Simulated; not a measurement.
## HgF2 (Fm-3m), two-dimensional strain map

The calculation used DFT r2SCAN, scalar-relativistic, plane waves, PAW. The runs took a 500 eV cutoff, a Γ-centred 8×8×8 mesh and Gaussian smearing (0.05 eV). Spin–orbit coupling is left out, which can shift energies with elements as heavy as these. No spin polarisation. Energies are free energies at this smearing, counted from the undisturbed cell; pressure is positive in compression.

The starting cell (as given, not relaxed at this level; it stands at 0.4 GPa, and it needn't be the usual structure):

```
Hg F
1.0
     0.00000    2.77000    2.77000
     2.77000    0.00000    2.77000
     2.77000    2.77000    0.00000
Hg F
1 2
Cartesian
  0.0000 0.0000 0.0000
  1.3850 1.3850 1.3850
  4.1550 4.1550 4.1550
```

The cell is strained by p along both x and y and by q along z, fractional coordinates fixed. Points are written (p, q).

Energy above the undisturbed cell in meV/atom (a dash: not computed):

| p \ q | -0.080 | -0.040 | 0.000 | 0.040 | 0.080 |
| --- | --- | --- | --- | --- | --- |
| -0.080 | 388.4 | 260.7 | 173.0 | 120.0 | ? |
| -0.040 | 161.1 | ? | 40.7 | 24.5 | 32.5 |
| 0.000 | 54.2 | 13.5 | 0.0 | 9.3 | 38.0 |
| 0.040 | 37.4 | 21.0 | ? | 54.1 | 96.3 |
| 0.080 | 87.2 | ? | 106.5 | 143.0 | 193.0 |

Q: Fill in the withheld energies.

A: (-0.080, 0.080): 97.6; (-0.040, -0.040): 84.7; (0.040, 0.000): 28.0; (0.080, -0.040): 86.5.

Time and hardware: 24 of the runs behind this (r2SCAN single point; inputs of 3 atoms) took 3.6 to 12 s of wall time each (median 6.7 s), on one thread of Arm Neoverse V1. Launch command: `dft run input.yaml --threads 1 --pin off --max-ram 2560MiB --backend cpu --events-out ev --progress --plain --runs-dir out`. The hosts were shared, so the times are rough. The program was a development build.
